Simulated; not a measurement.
A run of the program is set up as follows.

File input.yaml:

```yaml
crystal:
  lattice:
    - [2.988, 0.0, 0.0]
    - [0.0, 2.988, 0.0]
    - [0.0, 0.0, 2.988]
  atoms:
    - { symbol: Pd, position: [0.5, 0.5, 0.5] }
    - { symbol: Cu, position: [0.0, 0.0, 0.0] }
kpoints:
  mp_grid: { grid: [9, 9, 9] }
scf:
  occupations: { method: fermi_dirac, width: 0.05 }
hamiltonian:
  xc: pbesol
  pseudopotentials: { kind: all_electron, lapw: { basis_error: 0.001 } }
output:
  forces: true
  stress: true
relax:
  f_tol: 0.005
  max_steps: 60
  cell: { p_target: 30.0 }
```

Potentials or basis: all-electron LAPW, scalar-relativistic.

Launch:

```sh
$ dft run input.yaml --threads 1 --pin off --max-ram 3072MiB --backend cpu --events-out ev --progress --plain --runs-dir out
```

What does it give for the relaxed cell?

a = 2.846 Å, b = 2.846 Å, c = 2.846 Å, α = 90.00°, β = 90.00°, γ = 90.00°.

What does it give for the relaxed volume?

11.53 Å³/atom.

Final structure:
```xyz
2
Lattice="2.8462 0.0000 0.0000 0.0000 2.8462 0.0000 0.0000 0.0000 2.8462" Properties=species:S:1:pos:R:3 pbc="T T T"
Pd    1.4231    1.4231    1.4231
Cu    0.0000    0.0000    0.0000
```

The PBEsol cell relaxation behind this (2 atoms in its input) took 43 s of wall time on one thread of Arm Neoverse V1, with a peak memory of 0.34 GiB. The host was shared with other jobs. The program was a development build.
